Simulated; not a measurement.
Trial structures of ZnF2

ZnF2 was placed in 8 structures, taken from a database of computed structures, borrowed from other compounds or built from prototypes, and relaxed with PBEsol and then r2SCAN+rVV10, symmetry kept. Energies are static, from a final single point; gaps are the least over its mesh and special points. Computed values for non-magnetic cells; some structures come from databases, others from prototypes and may be hypothetical.

| start | ends in | volume (Å³/atom) | energy, r2SCAN+rVV10 (meV/atom) | gap, r2SCAN+rVV10 (eV) | shaken (PBEsol) |
| --- | --- | --- | --- | --- | --- |
| MoS2 type (No. 164) | P6_3/mmc | 11.61 | 324 | 3.89 | falls 203 meV |
| PbI2 type (No. 166) | R-3m | 11.33 | 86 | 4.61 | returns (6 atoms) |
| anatase | I4_1/amd | 12.59 | 52 | 4.32 | returns (6 atoms) |
| SiS2 type (No. 72) | Ibam | 12.30 | 224 | 4.38 | falls 153 meV |
| SnS2 type (No. 186) | P6_3mc | 11.54 | 94 | 4.62 | returns (6 atoms) |
| database cell P4_2/mnm (6 atoms) | P4_2/mnm | 11.40 | 0 | 4.22 | returns (6 atoms) |
| rutile | P4_2/mnm | 11.40 | 0 | 4.22 | returns (6 atoms) |
| ZrS2 type (No. 164) | P-3m1 | 11.79 | 101 | 4.63 | returns (6 atoms) |

Energies count from the lowest cell; the last column tells what a randomly displaced small cell does when relaxed without symmetry, which tests only the distortions that fit it.

Of the symmetric cells the lowest is the one started from database cell P4_2/mnm (6 atoms), which ends in P4_2/mnm (No. 136), 52 meV an atom below the next (anatase). Other structures, not tried here, could lie lower.

The start from rutile relaxes into the same structure as database cell P4_2/mnm (6 atoms). The falls are PBEsol's, in meV an atom on the shaken cell's own mesh; a cell that falls isn't a minimum, and its place in the table may change once it distorts.

The cells in order of energy (the first three):
- database cell P4_2/mnm (6 atoms): P4_2/mnm, 11.40 Å³ an atom. Zn has 6 F at 2.01–2.03 Å; F has 3 Zn at 2.01–2.03 Å.
- anatase: I4_1/amd, 12.59 Å³ an atom. Zn is surrounded by 6 F at 2.01–2.05 Å; F is surrounded by 3 Zn at 2.01–2.05 Å.
- PbI2 type (No. 166): R-3m, 11.33 Å³ an atom. Around Zn lie 6 F at 2.04 Å; around F lie 3 Zn at 2.04 Å.

The lowest symmetric cell:
```
CELL_PARAMETERS angstrom
4.68066 0.00000 0.00000
0.00000 4.68066 0.00000
0.00000 0.00000 3.12200
ATOMIC_POSITIONS crystal
Zn 0.50000 0.50000 0.50000
Zn 0.00000 0.00000 0.00000
F 0.69709 0.69709 0.00000
F 0.80291 0.19709 0.50000
F 0.30291 0.30291 0.00000
F 0.19709 0.80291 0.50000
```

Wall times with 3 to 6 atoms in the input: r2SCAN+rVV10 single point (8 runs), 4 to 30 s each; PBEsol relaxation (16 runs), 11 s to 5.4 min each; r2SCAN+rVV10 relaxation (8 runs), 19 s to 4 min each. They ran on 2 threads of various Arm Neoverse and Intel Xeon processors. Launch command: `dft run input.yaml --threads 2 --pin off --max-ram 2211MiB --backend cpu --events-out ev --progress --plain --runs-dir out`. The times give a sense of scale, and aren't a controlled comparison. The hosts were shared with other jobs. The program was a development build.
